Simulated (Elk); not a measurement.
Crystal: LiH.

```
CELL_PARAMETERS angstrom
0.00000 2.03675 2.03675
2.03675 0.00000 2.03675
2.03675 2.03675 0.00000
ATOMIC_POSITIONS crystal
Li 0.00000 0.00000 0.00000
H 0.50000 0.50000 0.50000
```

Base run:

* Program: Elk 11.2.3 (patched build)
* Functional: TB-mBJ
* Potentials or basis: APW+lo
* rgkmax: 8
* k mesh: 11 × 11 × 11
* Occupations: fermi-dirac, width 0.05 eV
* Spin: no spin polarisation

Its results: band gap on the k mesh 5.22 eV, direct.

Problem. The run is repeated on the same cell with these changes: functional from TB-mBJ to PBEsol. What comes out?

Solution. Band gap on the k mesh 2.97 eV, direct.

Caveats: the mesh misses the band edges, which the band path finds closer together; this is a model potential without an energy functional, so only levels have meaning (some runs).

Timing: of two timed runs behind this (inputs of 2 atoms), the shorter needed 8.8 s of wall time and the longer 12 s, on 4 threads of Arm Neoverse V1. The hosts were shared, so the times are rough.
